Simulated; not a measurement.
**NbIr under changes of volume**

One of the cells (15.684 Å³/atom); the others are scaled copies at fixed shape and fractional positions:

```
Ir Nb
1.0
     2.85035    0.00000    0.00000
     0.00000    2.85035    0.00000
     0.00000    0.00000    3.86100
Ir Nb
1 1
Direct
  0.00000 0.00000 0.00000
  0.50000 0.50000 0.50000
```

```yaml
Program: an electronic-structure code
Functional: PBE
Potentials_or_basis: all-electron LAPW, scalar-relativistic
Cutoff: 271 eV (chosen from the basis error)
Basis_error_allowed: 0.0005 eV/atom
k_mesh: 9 × 9 × 7
Occupations: fermi-dirac, width 0.05 eV
Spin: no spin polarisation
```

| volume (Å³/atom) | energy over the lowest point (meV/atom) | pressure (GPa) |
| --- | --- | --- |
| 14.743 | 98.99 | 26.3 |
| 15.057 | 54.90 | 18.9 |
| 15.371 | 24.62 | 12.2 |
| 15.684 | ? | ? |
| 15.998 | 0.00 | 0.8 |
| 16.312 | 3.29 | -4.0 |
| 16.625 | 15.59 | -8.4 |

Q: What does the run at 15.684 Å³/atom give?

A: Energy over the lowest point 6.74 meV/atom; pressure 6.2 GPa.

Worked out: A Birch-Murnaghan fit of order 3 (a polynomial in V^(-2/3)) to the other rows has its minimum at 16.05 Å³/atom with B0 = V·E''(V) = 258 GPa and B' = 4.3 at fixed shape and positions, which overstates the stiffness. It gives 6.76 meV/atom at 15.684 Å³/atom, against the run's 6.74, and -dE/dV = 6.2 GPa, against 6.2.

Energies are extrapolated to zero smearing.

The runs don't all hold the same shells in valence.

Cost: 7 timed runs behind this (PBE single point; inputs of 2 atoms) took 31 to 43 s of wall time each (median 35 s), on one thread of AMD EPYC 7R43 (Zen 3). Launch command: `dft run input.yaml --threads 1 --pin off --max-ram 3072MiB --backend cpu --events-out ev --progress --plain --runs-dir out`. The hosts were shared with other jobs. The program was a development build.
